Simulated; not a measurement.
# Squeezing ScAg

```xyz
2
Lattice="3.4211 0.0000 0.0000 0.0000 3.4211 0.0000 0.0000 0.0000 3.4211" Properties=species:S:1:pos:R:3 pbc="T T T"
Sc    1.7106    1.7106    1.7106
Ag    0.0000    0.0000    0.0000
```

The base volume is that of a database entry, so it needn't be at zero pressure; the structure needn't be the stable phase, at rest or compressed.

Its volume is scaled at fixed shape and fractional positions.

Computed with an electronic-structure code; functional PBE, scalar-relativistic. Settings: a Γ-centred 11×11×11 k mesh, Fermi–Dirac smearing of 0.05 eV, no spin polarisation. Methods: LAPW: all electrons, basis error target 1 meV/atom; PAW: frozen-core files, cutoff 420 eV; crystal datasets: all electrons, by PAW datasets that the program makes for each cell.

Energies are extrapolated to zero smearing and count from the unscaled cell; pressure is positive in compression; gaps take the mesh and a band path. No temperature or zero-point motion is included.

| V/V0 | V (Å³/atom) | P LAPW (GPa) | ΔE LAPW (eV/atom) | P PAW − LAPW (GPa) | ΔE PAW − LAPW (meV/atom) |
| --- | --- | --- | --- | --- | --- |
| 1.00 | 20.02 | 1.17 | 0.000 | 0.00 | 0.0 |
| 0.60 | 12.01 | 132.2 | ? | 0.09 | 1.7 |
| 0.55 | 11.01 | 183.3 | 3.136 | 0.12 | 2.4 |
| 0.40 | 8.01 | 516.4 | 9.076 | -0.30 | 2.2 |

(1) What belongs in the row "0.60", column "ΔE LAPW (eV/atom)"?

(2) At the smallest volume, how far do crystal datasets lie from LAPW in pressure?

(3) How do the Löwdin populations by LAPW change from the unscaled cell to the last row?

## Answers

(1) 2.157.

(2) crystal datasets: +0.01 GPa, on a LAPW pressure of 516.4 GPa.

(3) Sc 3s 1.98 → 1.89, Sc 4s 0.96 → 0.60, Sc 3p 6.00 → 5.91, Sc 3d 1.91 → 3.46, Ag 4s 1.98 → 1.89, Ag 5s 1.11 → 0.73, Ag 4d 9.73 → 9.43 electrons an atom. These are projections on the shells that the free atoms fill; 0.34 e a cell lies outside them at the start and 0.14 e at the end.

Run times: 9 timed runs behind this (inputs of 2 atoms) took 3.1 to 18 s of wall time each (median 8.6 s), on one thread of Arm Neoverse V2. Launch command: `dft run input.yaml --threads 1 --pin off --max-ram 2048MiB --backend cpu --events-out ev --progress --plain --runs-dir out`. The hosts were shared, and the program was a development build.
